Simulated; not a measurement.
A run of the program is set up as follows.

The input run.py:

```python
import json

import ase.io
import numpy as np
import spglib
from ase.calculators.calculator import CalculationFailed, Calculator
from ase.stress import full_3x3_to_voigt_6_stress
from ase.units import GPa

import dft as az

class DftCalculator(Calculator):
    implemented_properties = ["energy", "free_energy", "forces", "stress", "magmom"]

    def calculate(self, atoms, properties, system_changes):
        super().calculate(atoms, properties, system_changes)
        structure = atoms.copy()
        structure.set_constraint()
        structure.set_momenta(None)
        structure.set_masses(None)
        outcome = (
            az.Crystal.from_ase(structure)
            .calculation()
            .basis(density_ratio=8, xc_grid=2)
            .kpoints(4, 4, 4)
            .functional("pbe0", dispersion="d3bj")
            .pseudopotentials(kind="paw_fr")
            .spin("noncollinear", soc=True)
            .scf(tolerance=2e-10)
            .occupations(method="methfessel_paxton", width=0.05)
            .forces()
            .stress()
            .run(threads=2)
        )
        if not outcome.report["converged"]:
            raise CalculationFailed("SCF not converged")
        report = outcome.report
        self.results = {
            "free_energy": report["lagrangian_ev"],
            "energy": report["lagrangian_ev"],
            "forces": np.array(report["forces_ev_ang"]),
            "stress": -GPa * full_3x3_to_voigt_6_stress(report["stress_gpa"]),
            "magmom": report["magnetization_mub"],
        }

np.set_printoptions(precision=5, suppress=True, linewidth=110)
atoms = ase.io.read("InTe.cif")
cell, frac, numbers = spglib.find_primitive((atoms.cell[:], atoms.get_scaled_positions(), atoms.numbers), symprec=1e-5)
atoms = ase.Atoms(numbers, cell=cell, scaled_positions=frac, pbc=True)
atoms.calc = DftCalculator()
print(f"free energy {atoms.get_potential_energy():.6f} eV")
print("forces (eV/A)", atoms.get_forces(), sep="\n")
print("stress (GPa, Voigt, tension positive)", atoms.get_stress() / GPa, sep="\n")
print(f"moment {atoms.get_magnetic_moment():.4f} muB")
```

InTe.cif

```cif
data_InTe
_cell_length_a 6.63565885
_cell_length_b 6.63565885
_cell_length_c 6.63565885
_cell_angle_alpha 90.00000000
_cell_angle_beta 90.00000000
_cell_angle_gamma 90.00000000
_space_group_name_H-M_alt 'Fm-3m'
_space_group_name_Hall '-F 4 2 3'
_space_group_IT_number 225
loop_
_space_group_symop_operation_xyz
'x,y,z'
'-x,-y,-z'
'-y,x,z'
'y,-x,-z'
'-x,-y,z'
'x,y,-z'
'y,-x,z'
'-y,x,-z'
'x,-y,-z'
'-x,y,z'
'-y,-x,-z'
'y,x,z'
'-x,y,-z'
'x,-y,z'
'y,x,-z'
'-y,-x,z'
'z,x,y'
'-z,-x,-y'
'z,-y,x'
'-z,y,-x'
'z,-x,-y'
'-z,x,y'
'z,y,-x'
'-z,-y,x'
'-z,x,-y'
'z,-x,y'
'-z,-y,-x'
'z,y,x'
'-z,-x,y'
'z,x,-y'
'-z,y,x'
'z,-y,-x'
'y,z,x'
'-y,-z,-x'
'x,z,-y'
'-x,-z,y'
'-y,z,-x'
'y,-z,x'
'-x,z,y'
'x,-z,-y'
'-y,-z,x'
'y,z,-x'
'-x,-z,-y'
'x,z,y'
'y,-z,-x'
'-y,z,x'
'x,-z,y'
'-x,z,-y'
'x,y+1/2,z+1/2'
'-x,-y+1/2,-z+1/2'
'-y,x+1/2,z+1/2'
'y,-x+1/2,-z+1/2'
'-x,-y+1/2,z+1/2'
'x,y+1/2,-z+1/2'
'y,-x+1/2,z+1/2'
'-y,x+1/2,-z+1/2'
'x,-y+1/2,-z+1/2'
'-x,y+1/2,z+1/2'
'-y,-x+1/2,-z+1/2'
[... 41 lines left out ...]
'-x+1/2,-y,z+1/2'
'x+1/2,y,-z+1/2'
'y+1/2,-x,z+1/2'
'-y+1/2,x,-z+1/2'
'x+1/2,-y,-z+1/2'
'-x+1/2,y,z+1/2'
'-y+1/2,-x,-z+1/2'
'y+1/2,x,z+1/2'
'-x+1/2,y,-z+1/2'
'x+1/2,-y,z+1/2'
'y+1/2,x,-z+1/2'
'-y+1/2,-x,z+1/2'
'z+1/2,x,y+1/2'
'-z+1/2,-x,-y+1/2'
'z+1/2,-y,x+1/2'
'-z+1/2,y,-x+1/2'
'z+1/2,-x,-y+1/2'
'-z+1/2,x,y+1/2'
'z+1/2,y,-x+1/2'
'-z+1/2,-y,x+1/2'
'-z+1/2,x,-y+1/2'
'z+1/2,-x,y+1/2'
'-z+1/2,-y,-x+1/2'
'z+1/2,y,x+1/2'
'-z+1/2,-x,y+1/2'
'z+1/2,x,-y+1/2'
'-z+1/2,y,x+1/2'
'z+1/2,-y,-x+1/2'
'y+1/2,z,x+1/2'
'-y+1/2,-z,-x+1/2'
'x+1/2,z,-y+1/2'
'-x+1/2,-z,y+1/2'
'-y+1/2,z,-x+1/2'
'y+1/2,-z,x+1/2'
'-x+1/2,z,y+1/2'
'x+1/2,-z,-y+1/2'
'-y+1/2,-z,x+1/2'
'y+1/2,z,-x+1/2'
'-x+1/2,-z,-y+1/2'
'x+1/2,z,y+1/2'
'y+1/2,-z,-x+1/2'
'-y+1/2,z,x+1/2'
'x+1/2,-z,y+1/2'
'-x+1/2,z,-y+1/2'
'x+1/2,y+1/2,z'
'-x+1/2,-y+1/2,-z'
'-y+1/2,x+1/2,z'
'y+1/2,-x+1/2,-z'
'-x+1/2,-y+1/2,z'
'x+1/2,y+1/2,-z'
'y+1/2,-x+1/2,z'
'-y+1/2,x+1/2,-z'
'x+1/2,-y+1/2,-z'
'-x+1/2,y+1/2,z'
'-y+1/2,-x+1/2,-z'
'y+1/2,x+1/2,z'
'-x+1/2,y+1/2,-z'
'x+1/2,-y+1/2,z'
'y+1/2,x+1/2,-z'
'-y+1/2,-x+1/2,z'
'z+1/2,x+1/2,y'
'-z+1/2,-x+1/2,-y'
'z+1/2,-y+1/2,x'
'-z+1/2,y+1/2,-x'
'z+1/2,-x+1/2,-y'
'-z+1/2,x+1/2,y'
'z+1/2,y+1/2,-x'
'-z+1/2,-y+1/2,x'
'-z+1/2,x+1/2,-y'
'z+1/2,-x+1/2,y'
'-z+1/2,-y+1/2,-x'
'z+1/2,y+1/2,x'
'-z+1/2,-x+1/2,y'
'z+1/2,x+1/2,-y'
'-z+1/2,y+1/2,x'
'z+1/2,-y+1/2,-x'
'y+1/2,z+1/2,x'
'-y+1/2,-z+1/2,-x'
'x+1/2,z+1/2,-y'
'-x+1/2,-z+1/2,y'
'-y+1/2,z+1/2,-x'
'y+1/2,-z+1/2,x'
'-x+1/2,z+1/2,y'
'x+1/2,-z+1/2,-y'
'-y+1/2,-z+1/2,x'
'y+1/2,z+1/2,-x'
'-x+1/2,-z+1/2,-y'
'x+1/2,z+1/2,y'
'y+1/2,-z+1/2,-x'
'-y+1/2,z+1/2,x'
'x+1/2,-z+1/2,y'
'-x+1/2,z+1/2,-y'
loop_
_atom_site_label
_atom_site_type_symbol
_atom_site_symmetry_multiplicity
_atom_site_Wyckoff_symbol
_atom_site_fract_x
_atom_site_fract_y
_atom_site_fract_z
_atom_site_occupancy
Te1 Te 4 b 0.5000000000 0.0000000000 0.0000000000 1
In1 In 4 a 0.0000000000 0.0000000000 0.0000000000 1
```

Potentials or basis: as the typed override names.

Run with:

```sh
$ python run.py
```

Question: Estimate the pressure.

Answer: -7.4 GPa.

Question: Predict the band gap on the k mesh.

Answer: None (metal or under the smearing width).

Moments on the atoms (μB; x, y, z):
```
Te  0.00 0.00 0.00
In  0.00 0.00 0.00
```

Caveat: the k mesh is coarse (spacing up to 0.41 Å⁻¹), so the values aren't converged, least of all with exact exchange; pairwise dispersion overbinds metals, which lowers pressure and volume; the thresholds are loose for stress.

The PBE0+D3(BJ) single point behind this (2 atoms in its input) took 2.5 min of wall time on 2 threads of Arm Neoverse V1. The host was shared, and the program was a development build.
